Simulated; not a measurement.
**Structures of Hf₃N₄: which is lowest?**

Plane-wave DFT with scalar-relativistic PAW potentials, cutoff 500 eV, Γ-centred meshes chosen by cell and gap, Gaussian smearing with energies taken to zero width. Every cell was relaxed (cell and atoms) in a run of its own, within the symmetry of its start. Functional: r2SCAN.

Relaxed structures (starts from databases or built by putting these elements on another compound's sites):
A. R-3m, 7 atoms in the computed cell, a = 3.395 Å, c = 25.241 Å; sites (symmetry × multiplicity) Hf -3m × 3 + 3m × 6, N 3m × 6 + 3m × 6; start: database
B. I-43d, 14 atoms in the computed cell, a = 6.708 Å; sites (symmetry × multiplicity) Hf -4.. × 12, N .3. × 16; start: database

**Question.** Rank them by energy. Could pressure change the order?

**Answer.**
| structure | group | E − E(lowest) (meV/atom) | V (Å³/atom) | gap on mesh (eV) |
| --- | --- | --- | --- | --- |
| A | R-3m | 0.0 | 12.00 | 1.45 |
| B | I-43d | 7.4 | 10.78 | 1.35 |

A is lowest, 7 meV/atom under B. B is denser by 1.22 Å³/atom, so pressure favours it: ΔE/ΔV, with ΔE in eV and 1 eV/Å³ = 160.2 GPa, gives about 1.0 GPa for equal enthalpy if both cells were rigid, a rough figure since the two compress differently. Other structures may lie lower than all of these, and vibrations aren't counted.

Spin-orbit coupling is left out, which matters for the bands of heavy elements.

Of two timed runs behind this (r2SCAN cell relaxation; inputs of 7 to 14 atoms), the shorter took 3.7 min of wall time and the longer 11 min, on 1 to 2 threads of Intel Xeon Platinum 8488C (Sapphire Rapids) or Intel Xeon at 2.5 GHz (Skylake/Cascade Lake). The hosts were shared, so the times are rough. The program was a development build.
